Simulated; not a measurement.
## Bands of HgF

```xyz
4
Lattice="-1.8300 1.8300 5.4500 1.8300 -1.8300 5.4500 1.8300 1.8300 -5.4500" Properties=species:S:1:pos:R:3 pbc="T T T"
Hg    0.0000    0.0000    1.2099
Hg    0.0000    0.0000    9.6901
F     0.0000    0.0000    3.5207
F     0.0000    0.0000    7.3793
```

Atoms are numbered in the order listed.

The geometry is COD entry 9008977, unchecked; take it as a test cell.

Spin–orbit coupling is left out, though it moves levels of the heavy atoms by tenths of an eV or more.

Theory: DFT, PBEsol, all-electron LAPW, scalar-relativistic.

Settings: a Γ-centred 10×10×10 k mesh, Fermi–Dirac smearing of 0.02 eV, basis error target 1 meV/atom, no spin polarisation.

Points in fractions of the reciprocal vectors of this cell: Γ (0, 0, 0), X (0, 0, 0.5), P (0.25, 0.25, 0.25), N (0, 0.5, 0), M (0.5, 0.5, -0.5), S (0.278, 0.722, -0.278), S0 (-0.278, 0.278, 0.278). The path runs Γ–X–P–N–Γ–M–S–S0–Γ. Energies are in eV from the top of the valence band; (×n) counts levels within 4 meV of each other, which need not be degenerate by symmetry.

Question: Is there a gap, and where are the band edges?

Answer: 1.31 eV, indirect from the line P (0.25, 0.25, 0.25)–N (0, 0.5, 0) to M (0.5, 0.5, -0.5).

Question: List the levels between -5 and 5 eV at the symmetry points.

Answer: 
Γ: -4.82, -4.54, -4.25 (×2), -4.24, -3.95, -3.71, -3.60, -3.33, -2.30, -1.97 (×2), -1.97 (×2), 3.46
X: -4.83, -4.62, -4.52, -4.04, -3.82, -3.69 (×2), -3.18, -2.31, -2.25, -2.19, -2.13, -1.88, -0.17, 4.17
P: -4.84, -4.31 (×2), -4.26, -4.04, -3.82, -3.76, -2.64 (×2), -2.19, -2.15 (×2), -1.92, -0.16, 4.11
N: -4.87, -4.69, -4.54, -4.06, -3.98, -3.68, -3.34, -3.30, -2.09, -1.46, -1.45, -1.34, -0.02, 3.38, 4.67
M: -4.90, -4.85, -4.46, -4.25, -4.20, -4.00, -3.58 (×2), -2.44 (×2), -2.05, -1.94 (×2), -0.86, 1.31
S: -4.97, -4.76, -4.75, -4.60, -4.24, -3.83, -3.64, -3.56, -3.15, -2.19, -1.56, -1.41, -1.07, -0.18, 3.67, 3.94
S0: -4.97, -4.76, -4.75, -4.60, -4.24, -3.83, -3.64, -3.56, -3.15, -2.19, -1.56, -1.41, -1.07, -0.18, 3.67, 3.94

Timing: the run behind this (4 atoms in its input) needed 5.8 min on one thread of Arm Neoverse V2, with a peak memory of 1.3 GiB. Command: `dft run input.yaml --threads 1 --pin off --max-ram 4096MiB --backend cpu --events-out ev --progress --plain --runs-dir out`. The host was shared with other jobs. The program was a development build.
